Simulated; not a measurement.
MgTe (started from an entry of an open crystallographic database), relaxed with r2SCAN, was run under altered settings. All numbers are computed, without spin polarisation but where a row says otherwise.

```
CELL_PARAMETERS angstrom
4.57751 0.00000 0.00000
-2.28876 3.96424 0.00000
0.00000 0.00000 7.45558
ATOMIC_POSITIONS crystal
Mg 0.33333 0.66667 0.00440
Mg 0.66667 0.33333 0.50440
Te 0.33333 0.66667 0.38060
Te 0.66667 0.33333 0.88060
```

The base run's other keys:
```yaml
kpoints:
  mp_grid: { grid: [6, 6, 2] }
hamiltonian:
  xc: r2scan
scf:
  occupations: { method: fixed }
  n_extra_bands: 5
```

It takes 6 iterations with 3417 plane waves at 500 eV and 14 k points, and leaves a mean stress of -0.02 GPa. The gap over this mesh is 3.160 eV. It ran on 4 threads of Arm Neoverse N1, with other jobs on the host.

Outcomes, with energy and stress as changes against the base:
```tsv
setting	outcome	ΔF (meV/atom)	Δ mean stress (GPa)	gap on the mesh (eV)	iterations	wall time
scf.mixing.ndim: 30	converged	0.0	0.00	3.160	6	4.9 s
scf.occupations: fermi_dirac 0.2	converged	0.0	0.00	3.160	6	5 s
basis.ecutrho_ratio: 8	converged	0.0	0.00	3.160	6	6.2 s
scf.n_extra_bands: 1	converged	0.0	0.00	3.160	7	5.1 s
accuracy: low	converged	0.0	0.00	3.160	6	4.4 s
basis.ecutwfc: 250	converged, warned	+576	-0.15	3.118	6	2.2 s
scf.convergence.dr2_threshold: 1e-12	converged	0.0	0.00	3.160	11	7.1 s
basis.ecutwfc: 900	converged	-1.5	-0.01	3.160	6	10 s
hamiltonian.dispersion: d3bj	converged, warned	-141	-0.68	3.160	6	4.8 s
hamiltonian.dispersion: rvv10	converged	–	-0.45	3.098	6	8.1 s
scf.occupations: methfessel_paxton 0.5	converged	0.0	0.00	3.160	6	4.8 s
hamiltonian.xc: pbesol (cutoff then 420 eV)	converged	–	-0.45	2.340	6	2.3 s
kpoints.mp_grid.grid: [8, 8, 1]	converged	-34	-0.22	3.158	6	4 s
scf.convergence.dr2_threshold: 0.0	refused	–	–	–	–	0.03 s
```
A dash marks a value that wasn't obtained or can't be compared. Stress is positive in compression. The base took 4.8 s.

- basis.ecutwfc: 250. 1213 plane waves in place of 3417. The free energy moves by +576 meV an atom, the mean stress by -0.15 GPa and the gap on the mesh by -0.042 eV (to 3.118). The basis is too small: these are errors of the cutoff. Warned: cutoff below recommended.
- hamiltonian.dispersion: d3bj. The free energy moves by -141 meV an atom, the mean stress by -0.68 GPa and the gap on the mesh by 0.000 eV (to 3.160). A pairwise correction adds to energy, forces and stress and leaves the bands alone. Warned: dispersion damping borrowed.
- hamiltonian.xc: pbesol. The cutoff follows the functional, from 500 to 420 eV. The mean stress moves by -0.45 GPa and the gap on the mesh by -0.820 eV (to 2.340). It's another functional on the same cell, so totals aren't comparable.
- kpoints.mp_grid.grid: [8, 8, 1]. The free energy moves by -34 meV an atom, the mean stress by -0.22 GPa (single components by up to 1.5) and the gap on the mesh by -0.002 eV (to 3.158). The mesh is too coarse.
- scf.convergence.dr2_threshold: 0.0. The input is refused before any iteration. Error: invalid value for `scf.convergence.dr2_threshold`: must be finite and > 0; got 0 eV

Within 1 meV an atom, 0.1 GPa and 0.005 eV of the base stay: scf.mixing.ndim: 30; scf.occupations: fermi_dirac 0.2; basis.ecutrho_ratio: 8; scf.n_extra_bands: 1; accuracy: low; scf.convergence.dr2_threshold: 1e-12; scf.occupations: methfessel_paxton 0.5.

No spin-orbit coupling is included; it can move band edges with weight on the heavy atoms by tenths of an eV.
